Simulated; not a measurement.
Set up this calculation, as the native input.

```yaml
Task: relaxation of the atoms
Functional: PBE
Potentials_or_basis: built-in PAW
Cutoff: "420 eV (not typed: the program's choice for these potentials)"
k_mesh: 7 × 7 × 3
Occupations: fermi-dirac, width 0.05 eV
Spin: no spin polarisation
```

The system is CaIrO3.

```
CELL_PARAMETERS angstrom
1.47461 -4.90303 0.00000
1.67199 4.96597 0.00000
0.00000 0.00000 7.30190
ATOMIC_POSITIONS crystal
Ir 0.00000 0.00000 0.00000
Ir 0.00000 0.00000 0.50000
Ca 0.75020 0.24980 0.25000
Ca 0.24980 0.75020 0.75000
O 0.62760 0.37240 0.55050
O 0.37240 0.62760 0.05050
O 0.37240 0.62760 0.44950
O 0.62760 0.37240 0.94950
O 0.07560 0.92440 0.25000
O 0.92440 0.07560 0.75000
```

The cell isn't the ideal one: strained by +4 %.

One way to write it, as run:

input.yaml

```yaml
crystal:
  lattice:
    - [1.47461, -4.903034, 0.0]
    - [1.67199, 4.965966, 0.0]
    - [0.0, 0.0, 7.3019]
  atoms:
    - { symbol: Ir, position: [0.0, 0.0, 0.0] }
    - { symbol: Ir, position: [0.0, 0.0, 0.5] }
    - { symbol: Ca, position: [0.7502, 0.2498, 0.25] }
    - { symbol: Ca, position: [0.2498, 0.7502, 0.75] }
    - { symbol: O, position: [0.6276, 0.3724, 0.5505] }
    - { symbol: O, position: [0.3724, 0.6276, 0.0505] }
    - { symbol: O, position: [0.3724, 0.6276, 0.4495] }
    - { symbol: O, position: [0.6276, 0.3724, 0.9495] }
    - { symbol: O, position: [0.0756, 0.9244, 0.25] }
    - { symbol: O, position: [0.9244, 0.0756, 0.75] }
hamiltonian:
  xc: pbe
  pseudopotentials: { kind: paw }
kpoints:
  mp_grid: { grid: [7, 7, 3] }
scf:
  occupations: { method: fermi_dirac, width: 0.05 }
output:
  forces: true
  stress: true
  eigenvalues: true
relax:
  f_tol: 0.01
  max_steps: 40
```

Potentials or basis: built-in PAW.

Command:

```sh
$ dft run input.yaml --threads 4 --pin off --max-ram 11264MiB --backend cpu --events-out ev --progress --plain --runs-dir out
```

Results of the run:

| Item | Value |
| --- | --- |
| Energy gained by relaxing | 5.1 meV/atom |
| Ionic steps | 5 |
| Pressure after relaxing | 4.2 GPa |
| Largest force after relaxing | 0.010 eV/Å |
| Band gap on the k mesh | none (metal or under the smearing width) |

Caveat: the pressure holds a Pulay correction of +0.7 GPa for the finite cutoff; the thresholds are loose for stress.

Wall time 16 s on 4 threads of AMD EPYC 7R43 64-Core Processor (Zen 3), on a shared host, peak memory 0.69 GiB.
